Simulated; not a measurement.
## ScB$_{2}$: what symmetry allows forces and stress to be

```
CELL_PARAMETERS angstrom
3.15000 0.00000 0.00000
-1.57500 2.72798 0.00000
0.00000 0.00000 3.52000
ATOMIC_POSITIONS crystal
Sc 0.00000 0.00000 0.00000
B 0.33333 0.66667 0.50000
B 0.67491 0.34983 0.50000
```

Theory: DFT PBEsol, scalar-relativistic, plane waves, PAW.

Settings: cutoff 420 eV, Γ-centred mesh 15×15×10 on the computed 3-atom cell, Gaussian smearing of 0.10 eV; no spin polarisation.

This distorted cell has space group Amm2, with 4 operations.

Task: Without a calculation: in which directions can each atom feel a force?

Result: A force must be left unchanged by every operation that keeps its atom in place, so it lies in the space that those operations leave fixed. Atoms that the group maps onto each other feel forces of one size.
```tsv
atom	site symmetry	operations at the site	equivalent to atom	allowed force (Cartesian)
Sc1	mm2	4	1	along (0.00, 1.00, 0.00)
B2	mm2	4	2	along (0.00, 1.00, 0.00)
B3	mm2	4	3	along (0.00, 1.00, 0.00)
```

That leaves 3 independent force components of 9, tied by 1 condition that the forces sum to zero, so 2 remain. A relaxation in this cell that keeps the symmetry moves the atoms in these directions alone.

Task: And the stress tensor?

Result: It must be invariant under the point group, which leaves 3 independent components: yz, xz, xy vanish.

Task: Do the computed values obey this?

Result: Yes. Forces (eV/Å):
```
Sc1  0.000  0.210  0.000
B2   0.000  0.371  0.000
B3   0.000 -0.581  0.000
```

Stress (GPa, compression positive, xx yy zz yz xz xy): -5.01 -4.45 -4.65 0.00 0.00 0.00. The program imposes the same operations on density, forces and stress, so this confirms the analysis and is no independent test of the calculation.

The PBEsol single point behind this (3 atoms in its input) took 10 s of wall time on one thread (processor not recorded). The program was a development build.
